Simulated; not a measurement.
## Cl: the effect of functional

The system is Cl.

```
Cl
1.0
     3.20668   -2.29413    0.00000
     3.20668    2.29413    0.00000
     0.00000    0.00000    8.37102
Cl
4
Direct
  0.37000 0.63000 0.40000
  0.13000 0.87000 0.90000
  0.63000 0.37000 0.60000
  0.87000 0.13000 0.10000
```

The cell isn't the ideal one: volume scaled by 1.06.

Alike in all runs:

- Program: an electronic-structure code
- Task: single point
- Potentials or basis: all-electron LAPW, scalar-relativistic
- Basis error allowed: 0.002 eV/atom
- k mesh: 7 × 7 × 4
- Occupations: fermi-dirac, width 0.05 eV
- Spin: no spin polarisation

| functional | cutoff | gap on the mesh (eV) | pressure (GPa) | largest force (eV/Å) |
| --- | --- | --- | --- | --- |
| LDA | 273 eV (chosen from the basis error) | 2.14 | -3.5 | 0.80 |
| PBEsol | 272 eV (chosen from the basis error) | ? | ? | ? |
| r2SCAN | 272 eV (chosen from the basis error) | 2.66 | -2.0 | 0.81 |

Problem. What does the run with functional PBEsol give?

Solution. gap on the mesh 2.24 eV; pressure -2.1 GPa; largest force 0.78 eV/Å.

Caveats: an odd mesh through Γ misses points on the zone boundary, where band edges often lie.

Wall-clock times with 4 atoms in the input: LDA single point, 16 s; PBEsol single point, 18 s; r2SCAN single point, 20 s. They ran on 2 threads of Arm Neoverse V2. The times give a sense of scale, and aren't a controlled comparison. The hosts were shared with other jobs. The program was a development build.
